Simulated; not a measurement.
## AlCo: equation of state with r2SCAN

The system is AlCo.

```
CELL_PARAMETERS angstrom
2.81940 0.00000 0.00000
0.00000 2.81940 0.00000
0.00000 0.00000 2.81940
ATOMIC_POSITIONS crystal
Co 0.50000 0.50000 0.50000
Al 0.00000 0.00000 0.00000
```

The cell is a database's computed one.

* Program: an electronic-structure code
* Task: equation of state
* Functional: r2SCAN
* Potentials or basis: all-electron LAPW, scalar-relativistic
* Basis error allowed: 0.001 eV/atom
* k mesh: 9 × 9 × 9
* Occupations: fermi-dirac, width 0.05 eV
* Spin: collinear spin, ferromagnetic start
* Starting moments: [2.0, 0.0] μB

```json
{"Equilibrium volume": "11.26 Å³/atom", "Bulk modulus": "187 GPa", "Pressure derivative of the bulk modulus": "5.7 (rough: it moves with the points fitted)"}
```

Energy against volume, from the lowest point:
```tsv
volume (Å³/atom)	energy (meV/atom)
10.533	31.78
10.758	14.56
10.982	4.27
11.206	0.00
11.430	1.34
11.654	7.56
11.878	17.48
```

All runs of the series together: 98 s on 2 threads of Intel(R) Xeon(R) 6975P-C (Granite Rapids) (shared host).

Caveat: the starting moments weren't kept.
